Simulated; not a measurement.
**WC: the effect of functional**

WC:

```
W C
1.0
     0.00000    2.23569    2.23569
     2.23569    0.00000    2.23569
     2.23569    2.23569    0.00000
W C
1 1
Direct
  0.00000 0.00000 0.00000
  0.50000 0.50000 0.50000
```

Measurements of this composition are mostly on another form, of space group No. 187.

The cell isn't the ideal one: volume scaled by 1.06.

Alike in all runs:

```yaml
Program: an electronic-structure code
Task: single point
Potentials_or_basis: all-electron LAPW, scalar-relativistic
Cutoff: 322 eV (chosen from the basis error)
Basis_error_allowed: 0.001 eV/atom
k_mesh: 10 × 10 × 10
Occupations: fermi-dirac, width 0.05 eV
Spin: no spin polarisation
```

| functional | pressure (GPa) |
| --- | --- |
| LDA | ? |
| PBEsol | -27.8 |
| r2SCAN | -23.7 |

Task: What does the run with functional LDA give?

Result: Pressure -33.1 GPa.

Time and hardware: 3 timed runs behind this (inputs of 2 atoms) needed 17 to 23 s of wall time each, on one thread of AMD EPYC 7R43 (Zen 3). The hosts were shared with other jobs. The program was a development build.
